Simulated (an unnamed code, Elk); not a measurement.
# Do two all-electron codes agree on BaTiO3?

```
Ba Ti O
1.0
     2.82767    1.63255    2.31773
    -2.82767    1.63255    2.31773
     0.00000   -3.26511    2.31773
Ba Ti O
1 1 3
Direct
  0.00000 0.00000 0.00000
  0.51400 0.51400 0.51400
  0.49160 0.49160 0.98150
  0.49160 0.98150 0.49160
  0.98150 0.49160 0.49160
```

Atom numbers follow the list: Ba1, Ti2, O3, O4, O5.

The cell is COD entry 9014756, as deposited and not checked against the literature; nothing was relaxed.

Spin–orbit coupling is left out, though it moves levels of the heavy atoms by tenths of an eV or more.

Levels of theory: DFT, PBE, all-electron LAPW, scalar-relativistic (unnamed code); DFT, PBE, all-electron APW+lo, Dirac cores, scalar-relativistic bands (Elk 11.2.3 with local patches).

For LAPW: a Γ-centred 9×9×9 k mesh, Fermi–Dirac smearing of 0.05 eV, basis error target 1 meV/atom, no spin polarisation. Elk uses a Γ-centred 6×6×6 k mesh, Fermi–Dirac smearing of 0.0816 eV, R·Kmax = 8 on the mean sphere radius, lmax = 10; local orbitals for empty d or f shells were added to the species files.

Levels are in eV from the valence-band top of each run, named by the unnamed code's filling and matched by band index.

```
                                           quantity  unnamed    Elk  difference
                                      band gap (eV)   2.401   2.401       0.000
third level below zero at H0 (0.500, -0.497, 0.497)  -0.015  -0.015       0.000
    lowest empty level at H0 (0.500, -0.497, 0.497)   4.389   4.386      -0.003
     third empty level at H0 (0.500, -0.497, 0.497)   4.522   4.523      +0.001
 third level below zero at S2 (0.501, 0.000, 0.499)  -0.851  -0.851       0.000
   highest filled level at S2 (0.501, 0.000, 0.499)  -0.054  -0.055      -0.001
     lowest empty level at S2 (0.501, 0.000, 0.499)   3.902   3.899      -0.003
      third empty level at S2 (0.501, 0.000, 0.499)   4.253   4.253       0.000
third level below zero at S0 (0.499, -0.499, 0.000)  -0.851  -0.851       0.000
  highest filled level at S0 (0.499, -0.499, 0.000)  -0.054  -0.055      -0.001
    lowest empty level at S0 (0.499, -0.499, 0.000)   3.902   3.899      -0.003
     third empty level at S0 (0.499, -0.499, 0.000)   4.253   4.253       0.000
```

How closely do the listed levels (all under 8 eV) agree, and where least?

On average within 1 meV; the largest difference is 3 meV, for the lowest empty level at H0 (0.500, -0.497, 0.497). Mesh, smearing or basis can differ between the runs, so the differences give a measure of numerical error and don't rank the programs.

Wall time of the runs with 5 atoms in the input: unnamed code, 2.2 min on 2 threads of Arm Neoverse V2. The hosts were shared with other jobs. The unnamed code was a development build.
